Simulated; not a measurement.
**YAlNi: properties at the relaxed cell**

An exercise on one series of results from a longer session: the logs are not shown, and one member is left open.

Program: an electronic-structure code. Level of theory: DFT PBE, scalar-relativistic, plane waves, PAW. These are calculated values, not measurements.

## The starting structure

It takes space group P-62m (No. 189, hexagonal). The conventional cell has a = 6.956 Å, b = 6.956 Å, c = 3.927 Å, α = 90.00°, β = 90.00°, γ = 120.00°. Y (site symmetry m2m) is surrounded by 5 Ni at 2.87 to 2.89 Å and 6 Al at 3.12 to 3.19 Å. Around Al (site symmetry m2m) lie 4 Ni at 2.55 to 2.73 Å and 2 Al at 2.83 Å. Around Ni (site symmetry -6) lie 3 Al at 2.73 Å and 6 Y at 2.87 Å. Ni (site symmetry -62m) is surrounded by 6 Al at 2.55 Å and 3 Y at 2.89 Å.

Coordinates:

```cif
data_structure
_symmetry_space_group_name_H-M 'P 1'
_symmetry_Int_Tables_number 1
_cell_length_a 6.9559
_cell_length_b 6.9559
_cell_length_c 3.9273
_cell_angle_alpha 90.000
_cell_angle_beta 90.000
_cell_angle_gamma 120.000
_cell_volume 164.56
loop_
_atom_site_label
_atom_site_type_symbol
_atom_site_fract_x
_atom_site_fract_y
_atom_site_fract_z
_atom_site_occupancy
Y1 Y 0.00000 0.58406 0.00000 1
Y2 Y 0.58406 0.00000 0.00000 1
Y3 Y 0.41594 0.41594 0.00000 1
Al1 Al 0.23477 0.00000 0.50000 1
Al2 Al 0.76523 0.76523 0.50000 1
Al3 Al 0.00000 0.23477 0.50000 1
Ni1 Ni 0.66667 0.33333 0.50000 1
Ni2 Ni 0.00000 0.00000 0.00000 1
Ni3 Ni 0.33333 0.66667 0.50000 1
```

It goes back to an entry of the Materials Project.

This cell was relaxed beforehand with the same method: volume 18.28 Å³/atom, gap on the mesh none (metal).

Set-up of the first run:

Contents of input.yaml:

```yaml
crystal:
  lattice:
    - [6.955899351, 0.0, 0.0]
    - [-3.4779496755, 6.0239855441, 0.0]
    - [0.0, 0.0, 3.9273221494]
  atoms:
    - { symbol: "Y", position: [0.0, 0.584059888, 0.0] }
    - { symbol: "Y", position: [0.584059888, 0.0, 0.0] }
    - { symbol: "Y", position: [0.415940112, 0.415940112, 0.0] }
    - { symbol: Al, position: [0.2347690025, 0.0, 0.5] }
    - { symbol: Al, position: [0.7652309975, 0.7652309975, 0.5] }
    - { symbol: Al, position: [0.0, 0.2347690025, 0.5] }
    - { symbol: Ni, position: [0.6666666667, 0.3333333333, 0.5] }
    - { symbol: Ni, position: [0.0, 0.0, 0.0] }
    - { symbol: Ni, position: [0.3333333333, 0.6666666667, 0.5] }
basis:
  ecutwfc: 420
kpoints:
  mp_grid: { grid: [6, 6, 10] }
hamiltonian:
  xc: pbesol
scf:
  occupations: { method: gaussian, width: 0.1 }
output:
  forces: true
  stress: true
  eigenvalues: true
relax:
  adjacent_minimum: "off"
  f_tol: 0.005
  max_steps: 50
  cell: { stress_tol: 0.05 }
```

The run is started by

```bash
$ dft run input.yaml --threads 4 --pin off --max-ram 10240MiB --backend cpu --events-out ev --progress --plain --runs-dir out
```

Steps of the session up to this table: The cell under PBEsol; The cell under PBE+D3(BJ); Relaxing with LDA; The cell under r2SCAN.

One table of the session follows, with a row left open; its other results are not shown here.

It belongs to the step «Relaxed cells side by side». 

```
functional  a (Å)  b (Å)  c (Å)  volume (Å³/atom)
       PBE  6.956  6.956  3.927             18.28
    PBEsol  6.867  6.867  3.879             17.60
PBE+D3(BJ)  6.860  6.860  3.891             17.62
       LDA      ?      ?      ?                 ?
    r2SCAN  6.927  6.927  3.906             18.04
```

Q: Estimate the row for LDA from the others.

As computed: a (Å): 6.799; b (Å): 6.799; c (Å): 3.833; volume (Å³/atom): 17.05. In the column «a (Å)» it is the lowest.

The final runs have no spin polarisation, so no magnetic state was tried and one may lie lower.

Wall-clock times with 9 atoms in the input, where recorded: PBEsol cell relaxation, 30 s; PBE+D3(BJ) cell relaxation, 30 s; PBE cell relaxation, 32 s; LDA cell relaxation, 34 s; r2SCAN cell relaxation, 58 s. They ran on 4 threads of AMD EPYC 9R45 (Zen 5). The times give a sense of scale, and aren't a controlled comparison. The hosts were shared with other jobs. The program was a development build.
